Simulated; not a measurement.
## LiVO2: band structure with PBEsol

Crystal: LiVO2.

```
V O Li
1.0
     1.41865    0.81906    4.92447
    -1.41865    0.81906    4.92447
     0.00000   -1.63812    4.92447
V O Li
1 2 1
Direct
  0.50000 0.50000 0.50000
  0.75820 0.75820 0.75820
  0.24180 0.24180 0.24180
  0.00000 0.00000 0.00000
```

```yaml
Program: an electronic-structure code
Task: band structure
Functional: PBEsol
Potentials_or_basis: built-in PAW
Cutoff: "420 eV (not typed: the program's choice for these potentials)"
k_mesh: 11 × 11 × 11
Occupations: fermi-dirac, width 0.05 eV
Spin: collinear spin, ferromagnetic start
Starting_moments: "[2.0, 0.0, 0.0, 0.0] μB"
Path: "[[\"G\", \"L\", \"B1\"], [\"B\", \"Z\", \"G\", \"X\"], [\"Q\", \"F\", \"P1\", \"Z\"], [\"L\", \"P\"]]"
Points_for_each_segment_of_the_path: 14
```

```
Pressure               : -1.0 GPa
Largest force          : 1.152 eV/Å
Band gap on the k mesh : none (metal or under the smearing width)
Net moment             : 0.00 μB per cell
Absolute moment        : 0.00 μB per cell
```

Forces in eV/Å, atoms in the order of the input:
```
V    0.000  0.000  0.000
O    0.000  0.000 -1.152
O    0.000  0.000  1.152
Li   0.000  0.000  0.000
```

Stress tensor (GPa, compression positive):
```
-4.33  0.00  0.00
 0.00 -4.33  0.00
 0.00  0.00  5.65
```

Levels at the corners of the path, in eV from the Fermi level:
Spin up:
```tsv
point	band 11	band 12	band 13	band 14	band 15	band 16	band 17	band 18
Γ	-4.10	-3.56	-3.56	-0.32	-0.32	0.41	2.84	2.84
L	-6.06	-4.99	-4.43	-0.90	1.01	1.29	2.96	3.06
B1	-6.18	-5.53	-5.00	0.25	0.55	0.81	2.97	3.02
B	-6.18	-5.53	-5.00	0.25	0.55	0.81	2.97	3.02
Z	-5.56	-3.62	-3.62	-0.31	-0.31	0.55	2.83	2.83
Γ	-4.10	-3.56	-3.56	-0.32	-0.32	0.41	2.84	2.84
X	-6.11	-5.59	-5.06	0.29	0.66	0.69	2.97	3.04
Q	-6.11	-5.59	-5.06	0.29	0.66	0.69	2.97	3.04
F	-5.72	-5.01	-4.67	-1.24	1.01	1.30	3.24	3.45
P1	-5.80	-4.99	-4.62	-1.17	1.01	1.27	3.20	3.20
Z	-5.56	-3.62	-3.62	-0.31	-0.31	0.55	2.83	2.83
L	-6.06	-4.99	-4.43	-0.90	1.01	1.29	2.96	3.06
P	-5.80	-4.99	-4.62	-1.17	1.01	1.27	3.20	3.20
```
Spin down:
```tsv
point	band 12	band 13	band 14	band 15	band 16	band 17
Γ	-3.56	-3.56	-0.32	-0.32	0.41	2.84
L	-4.99	-4.43	-0.90	1.01	1.29	2.96
B1	-5.53	-5.00	0.25	0.55	0.81	2.97
B	-5.53	-5.00	0.25	0.55	0.81	2.97
Z	-3.62	-3.62	-0.31	-0.31	0.55	2.83
Γ	-3.56	-3.56	-0.32	-0.32	0.41	2.84
X	-5.59	-5.06	0.29	0.66	0.69	2.97
Q	-5.59	-5.06	0.29	0.66	0.69	2.97
F	-5.01	-4.67	-1.24	1.01	1.30	3.24
P1	-4.99	-4.62	-1.17	1.01	1.27	3.20
Z	-3.62	-3.62	-0.31	-0.31	0.55	2.83
L	-4.99	-4.43	-0.90	1.01	1.29	2.96
P	-4.99	-4.62	-1.17	1.01	1.27	3.20
```

Wall time 48 s on 2 threads of Arm Neoverse V2 (shared host), peak memory 0.85 GiB.

Caveat: the pressure holds a Pulay correction of +0.8 GPa for the finite cutoff; semilocal functionals often make such compounds metallic where correlation or magnetic order opens a gap, which also shifts bond lengths; the PAW data sets come from PBE, with cores solved anew for the run's functional, which leaves a small shift of forces and pressure; forces of over 1 eV/Å show positions far from the minimum, so gaps and moduli don't describe the material at rest; the starting moments weren't kept. With open d or f shells a metallic result of PBEsol can be an artefact of self-interaction; +U or a hybrid may open a gap.
